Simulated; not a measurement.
Below is the output of a Python script on the Python package of the program (0.2.0) that makes a single point of Ti₂InN, space group P6_3/mmc. Write a script that gives it. Use: r2SCAN, PAW, cutoff 544 eV, 9×9×2 k-points, Fermi-Dirac smearing of 0.15 eV.

`ti2inn.extxyz`
```text
8
Lattice="3.07441664 0.0 0.0 -1.53720832 2.66252291 0.0 0.0 0.0 14.02436344" Properties=species:S:1:pos:R:3 pbc="T T T"
Ti    1.53720834    0.88750763    5.89152611
Ti   -0.00000002    1.77501528    8.13283733
Ti   -0.00000002    1.77501528   12.90370783
Ti    1.53720834    0.88750763    1.12065561
In    1.53720834    0.88750763   10.51827258
In   -0.00000002    1.77501528    3.50609086
N     0.00000000    0.00000000    0.00000000
N     0.00000000    0.00000000    7.01218172
```

Output of `python scf.py`:
```text
F = E - TS               -22020.64691 eV
E                        -22020.34341 eV
Harris-Foulkes           -22020.64691 eV
Fermi level                  14.73192 eV
pressure by term (GPa)
  kinetic                          1719.420
  hartree                          1042.164
  ewald                           -3588.119
  local_pseudopotential            1557.537
  nonlocal_pseudopotential         -611.691
  augmentation                      201.739
  nlcc                             -413.228
  hubbard                             0.000
  exx                                 0.000
  electric_field                      0.000
  mag_constraint                      0.000
  xc                                 91.606
  dispersion                          0.000
  external_charges                    0.000
  augmentation_tail                  -0.002
  scf_correction                      0.001
  pulay_correction                    0.060
  total                              -0.512
doubts on the final state: none
warnings: none
elf.npy          (24, 24, 108)    min     0.0003  mean     0.3161  max     0.8139
rho.npy          (24, 24, 108)    min     0.1095  mean     0.7317  max    13.0573
v_es.npy         (24, 24, 108)    min   -63.6353  mean     6.5530  max    17.4624
v_tot.npy        (24, 24, 108)    min   -83.3469  mean    -5.9581  max     8.4721
{'e_kinetic': 1848.001, 'e_hartree': 2240.197, 'e_xc': -900.44, 'e_local': -5495.481, 'e_nonlocal': 849.938}
```

One script that gives this output:

`scf.py`:
```python
"""SCF run for Ti2InN."""

from pathlib import Path

import dft as az
import numpy as np

crystal = az.Crystal.from_extxyz("ti2inn.extxyz")

# functional, basis and sampling
model = (
    crystal.calculation()
    .occupations(az.OccupationsMethod.FERMI_DIRAC, width=0.15)
    .functional("r2SCAN")
    .kpoints(density=3.8)
    .basis(20 * az.Ha)
    .pseudopotentials("paw")
    .compute(stress=True, density=True, potential=True, electron_localization_function=True, output_files={"volumetric_format": "npy"})
)
session = model.session()
planned = session.plan(threads=1)
result = planned.execute()
summary = result.report

print("%-22s %14.5f eV" % ("F = E - TS", summary["free_energy_ev"]))
print("%-22s %14.5f eV" % ("E", summary["internal_energy_ev"]))
print("%-22s %14.5f eV" % ("Harris-Foulkes", summary["harris_foulkes_ev"]))
print("%-22s %14.5f eV" % ("Fermi level", summary["fermi_energy_ev"]))

# the stress is positive in compression
print("pressure by term (GPa)")
for term, tensor in summary["stress_terms_gpa"].items():
    print(f"  {term:28s} {np.trace(np.array(tensor)) / 3:12.3f}")
print(f"  {'total':28s} {np.trace(np.array(summary['stress_gpa'])) / 3:12.3f}")

print("doubts on the final state:", summary["published_state_doubts"] or "none")
print("warnings:", sorted({n["data"]["kind"] for n in result.notices if n["data"].get("severity") in ("warning", "doubt")}) or "none")

folder = Path(result.write_results("fields"))
for name in sorted(p.name for p in folder.glob("*.npy")):
    field = np.load(folder / name)
    print(f"{name:16s} {str(field.shape):16s} min {field.min():10.4f}  mean {field.mean():10.4f}  max {field.max():10.4f}")

terms = summary["components"]
print({name: round(terms[name], 3) for name in ("e_kinetic", "e_hartree", "e_xc", "e_local", "e_nonlocal")})
```

Total energies depend on the potentials; only differences at equal settings carry meaning. A total without «per atom» is that of the cell as typed. The run is spin-unpolarised. The energy terms are those on the plane-wave grid, with the one-centre PAW part apart; the terms shown are only some of the summands, so they needn't add up to F. The mesh is modest for a metal, so energies can be off by several to tens of meV an atom and pressures by half a GPa or more; differences at equal mesh fare better. Only differences from the Fermi energy are physical; the zero of the scale is a convention. The smearing is wide enough that free energy and stress hold a thermal part of the electrons. Pressure is positive in compression. Densities and potentials on the grid are those of the valence electrons, and inside the cores they hang on the potentials used. The structure comes from a database of computed cells and needn't be a stable or known phase. Cost: about 24 core-seconds.

(Lines on the test bed's own set-up are left out of the output.)
